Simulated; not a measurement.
# LaSiNi: Na on a La site

Level of theory: r2SCAN, no spin polarisation, scalar-relativistic; plane waves to 500 eV (PAW set soft_2), k-mesh 3×3×3.

The relaxed host crystal (no gap at this level of theory):

```
CELL_PARAMETERS angstrom
-2.09488 2.09488 6.98331
2.09488 -2.09488 6.98331
2.09488 2.09488 -6.98331
ATOMIC_POSITIONS crystal
La 0.50236 0.50236 0.00000
La 0.25236 0.75236 0.50000
Ni 0.66231 0.16231 0.50000
Ni 0.91231 0.91231 0.00000
Si 0.08161 0.08161 0.00000
Si 0.83161 0.33161 0.50000
```

Supercell of 24 atoms, rows of the matrix [[0,-1,0],[0,2,2],[-2,0,-2]] times the cell vectors; Na on a La site at (0.502, 0.502, 0.000) in fractions of the cell above. Atoms are relaxed at the host's cell, from a start shaken by 0.03 Å near the defect. The cell loses 1 of its 8 La, so this is a heavily doped crystal.

Distances from the Na atom (Å), by shell of the perfect crystal:

```
shell  perfect crystal    relaxed, charge 0
 2 Ni             3.06  3.09 (3.08 to 3.10)
 6 Si             3.17  3.17 (3.13 to 3.19)
 4 Ni             3.22  3.20 (3.19 to 3.21)
```

| charge | gap of the cell on the mesh (eV) |
| --- | --- |
| 0 | 0.00 |

Formation energy of the neutral defect: 2.39 eV, taking atoms from and to the elements' standard states (no corrections for gases), so it belongs to those chemical potentials alone.

Relaxed cell at charge 0:

```
LaSiNi Na_La charge 0
1.0
    -2.0949    2.0949   -6.9833
     8.3795    0.0000    0.0000
     0.0000   -8.3795    0.0000
Na La Ni Si
1 7 8 8
Direct
  0.0020 0.2505 0.2496
  0.9978 0.7488 0.2494
  0.9980 0.2498 0.7489
  0.0005 0.7485 0.7493
  0.4970 0.1271 0.3714
  0.4935 0.6213 0.3709
  0.5003 0.1253 0.8772
  0.4961 0.6242 0.8749
  0.6754 0.9219 0.1693
  0.6717 0.4156 0.1683
  0.6761 0.9216 0.6682
  0.6721 0.4159 0.6666
  0.1744 0.0439 0.0438
  0.1726 0.5436 0.0431
  0.1721 0.0425 0.5429
  0.1749 0.5450 0.5433
  0.8370 0.4607 0.4574
  0.8357 0.9572 0.4577
  0.8351 0.4623 0.9594
  0.8382 0.9562 0.9602
  0.3384 0.8346 0.0827
  0.3328 0.3339 0.0806
  0.3395 0.8360 0.5854
  0.3329 0.3326 0.5852
```

Caveats: a metal with Cr, Mn, Fe, Co or Ni was run without spin, and may be magnetic; small supercell, so energies and levels can be off by tenths of an eV; one random start near the defect, so other minima are possible.

Wall-clock times, where recorded: r2SCAN single point (24 atoms), 29 s; r2SCAN cell relaxation (6 atoms), 62 s; r2SCAN relaxation (24 atoms), 3.7 min. They ran on 8 threads of Intel Xeon Platinum 8488C (Sapphire Rapids). Launch command: `dft run input.yaml --threads 8 --pin off --max-ram 14336MiB --backend cpu --events-out ev --progress --plain --runs-dir out`. The times give a sense of scale, and aren't a controlled comparison. The machines were shared, and the program was a development build.
